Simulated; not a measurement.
## Ga$_{2}$Cu: stiffness from a series of strains

```xyz
3
Lattice="2.8300 0.0000 0.0000 0.0000 2.8300 0.0000 0.0000 0.0000 5.8390" Properties=species:S:1:pos:R:3 pbc="T T T"
Ga    1.4150    1.4150    1.7225
Ga    1.4150    1.4150    4.1165
Cu    0.0000    0.0000    0.0000
```

Atom numbers follow the list: Ga1, Ga2, Cu3.

Conventional cell: a = 2.830 Å, b = 2.830 Å, c = 5.839 Å, α = 90.00°, β = 90.00°, γ = 90.00°. Around Ga (atom 1) lie 1 Ga at 2.39 Å and 4 Cu at 2.64 Å. Around Cu (atom 3) lie 8 Ga at 2.64 Å and 4 Cu at 2.83 Å.

The cell comes from COD entry 1524302, which wasn't checked; take it as a given geometry.

The calculation used DFT, PBEsol, all-electron LAPW, scalar-relativistic.

The runs use a Γ-centred 14×14×7 k mesh, Fermi–Dirac smearing of 0.08 eV, basis error target 1 meV/atom, no spin polarisation.

The strain is applied along the Cartesian axes of the cell as listed (γ is the engineering shear, twice εxy = εyz = εzx). Fractional coordinates are held (clamped ions).

σ is the change of stress from the unstrained cell, whose pressure is -3.62 GPa (positive in compression); in σ tension is positive, so slopes are stress–strain coefficients at that pressure. In a metal the k mesh adds noise.

Only quantities that a quadratic follows smoothly over the whole series are listed; rougher ones are left out.

```tsv
γ	σxy (GPa)	σyz (GPa)
-0.0200	-0.91	-1.02
0.0000	0.00	0.00
0.0100	0.44	0.48
0.0200	0.83	0.93
```

(1) Fit the series and read off the stiffness at zero strain.

(2) One run, at γ = -0.0100, is withheld. Predict its row.

Results:

(1) Least-squares fits y = p0 + p1 x + p2 x² to the rows give σxy (GPa): p1 = 43.6, p2 = -110; σyz (GPa): p1 = 48.8, p2 = -120.

(2) The fits give -0.44, -0.50; the run gave -0.46, -0.50.

Time and hardware: 5 timed runs behind this (inputs of 3 atoms) needed 91 s to 5 min of wall time each (median 4.8 min), on one thread of Arm Neoverse V1 or Arm Neoverse V2. Launch command: `dft run input.yaml --threads 1 --pin off --max-ram 4096MiB --backend cpu --events-out ev --progress --plain --runs-dir out`. The hosts were shared with other jobs. The program was a development build.
